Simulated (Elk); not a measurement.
# NbC (Niobocarbide): equation of state with PBEsol

The system is NbC (Niobocarbide).

```xyz
2
Lattice="0.0000 2.2346 2.2346 2.2346 0.0000 2.2346 2.2346 2.2346 0.0000" Properties=species:S:1:pos:R:3 pbc="T T T"
Nb    0.0000    0.0000    0.0000
C     2.2346    2.2346    2.2346
```

```
Program             : Elk 11.2.3 (patched build)
Task                : equation of state
Functional          : PBEsol
Potentials or basis : APW+lo converged
rgkmax              : 10
k mesh              : 10 × 10 × 10
Occupations         : fermi-dirac, width 0.05 eV
Spin                : no spin polarisation
```

```yaml
Equilibrium_volume: 11.01 Å³/atom
Bulk_modulus: 321 GPa
Pressure_derivative_of_the_bulk_modulus: 4.2
```

Energy against volume, from the lowest point:
```
volume (Å³/atom)  energy (meV/atom)
          10.488              26.50
          10.711               8.02
          10.934               0.00
          11.158               1.37
          11.381              11.20
          11.604              28.64
          11.827              52.91
```

All runs of the series together: 5 min on 2 threads of Arm Neoverse V2, with other jobs on the host.
